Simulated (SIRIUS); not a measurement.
TiSi:

```
CELL_PARAMETERS angstrom
1.81618 -2.11762 0.00000
1.81618 2.11762 0.00000
0.00000 0.00000 3.80393
ATOMIC_POSITIONS crystal
Ti 0.50000 0.50000 0.00000
Si 0.00000 0.00000 0.50000
```

The cell comes from a database or a generator and needn't be the stable form of this composition.

Base run:

| Item | Value |
| --- | --- |
| Program | SIRIUS 7.10.0 |
| Functional | GAM |
| Potentials or basis | PseudoDojo 0.4.1 PBE standard (scalar relativistic) |
| Cutoff | 1152 eV |
| Density cutoff | 4606 eV |
| k mesh | 7 × 7 × 5 |
| Occupations | fermi-dirac, width 0.05 eV |
| Spin | no spin polarisation |

Its results: band gap on the k mesh none (metal or under the smearing width); pressure -17.0 GPa.

Question: The run is repeated on the same cell with these changes: functional from GAM to BP86; libxc names from ["XC_GGA_X_GAM", "XC_GGA_C_GAM"] to ["XC_GGA_X_B88", "XC_GGA_C_P86"]. What comes out?

Answer: Band gap on the k mesh none (metal or under the smearing width); pressure 0.9 GPa.

Caveats: the potentials were made for another functional, which shifts forces and pressure.

Wall times with 2 atoms in the input: BP86 single point, 29 s; GAM single point, 36 s. They ran on one thread of Arm Neoverse V2. The times give a sense of scale, and aren't a controlled comparison. The hosts were shared, so the times are rough.
